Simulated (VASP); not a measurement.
Runs of VASP 6.6.1 on DySb. The structure is cubic, space group Fm-3m (No. 225). Conventional cell: a = 6.153 Å, b = 6.153 Å, c = 6.153 Å, α = 90.00°, β = 90.00°, γ = 90.00°. Dy (site symmetry m-3m) has 6 Sb at 3.08 Å as nearest neighbours. Sb (site symmetry m-3m) is surrounded by 6 Dy at 3.08 Å. 

```tsv
task	level	spin	U	cell	k mesh	cutoff (eV)	smearing	LDAUTYPE	hund's J	gap on the mesh (eV)	pressure (GPa)	moment (μB)
single point	PBE	collinear, ferromagnetic start	-	as given	8 × 8 × 8	600	gaussian 0.05 eV	-	-	none	1.4	0.00
band structure	r2SCAN+U	collinear, random start	Dy f U = 4 eV, J = 0.5 eV	as given	8 × 8 × 8	520	gaussian 0.1 eV	1	0.5	-	(a)	0.00
single point	PBE+D3+U	collinear, ferromagnetic start	Dy f U = 4 eV, J = 0.9 eV	as given	8 × 8 × 8	520	gaussian 0.05 eV	1	0.9	none	0.1	0.00
single point	PBE+U	non-collinear, ferromagnetic start	Dy f U = 5 eV	atoms moved at random, drawn with an rms of 0.05 Å	6 × 6 × 6	520	gaussian 0.1 eV	-	-	none	1.4	0.00
```

Alike in all rows: potentials or basis VASP PAW PBE potentials, release 64 (Dy_3, Sb), 4f in core.

Problem. Fill in the values left out.

Solution. (a) 1.2.

Caveats: the magnetic or orbital state may not be the lowest; spin-orbit coupling is left out, which moves the levels of the heavy elements; the 4f electrons are frozen in the core as for a trivalent ion, so they carry no moment and show no levels; U is put on an f shell that these potentials keep in the core, so it has next to no effect (some runs); the PAW data sets were made with another functional, which shifts forces and pressure a little (some runs); pairwise dispersion overbinds metals, which lowers pressure and volume (some runs).

A k mesh can miss the band edges, and the runs leave out spin-orbit coupling on Dy, Sb.

A gap of «none» marks a metal or a gap under the smearing width.

Wall times with 2 atoms in the input: PBE+D3+U single point, 22 s; PBE single point, 28 s; PBE+U single point, 3.8 min; r2SCAN+U band structure, 4 min. They ran on one MPI rank of Intel Xeon 6975P-C (Granite Rapids). Launch command of the longest: `mpirun -np 1 vasp_std > vasp.out`. The times give a sense of scale, and aren't a controlled comparison. The hosts were shared, so the times are rough.
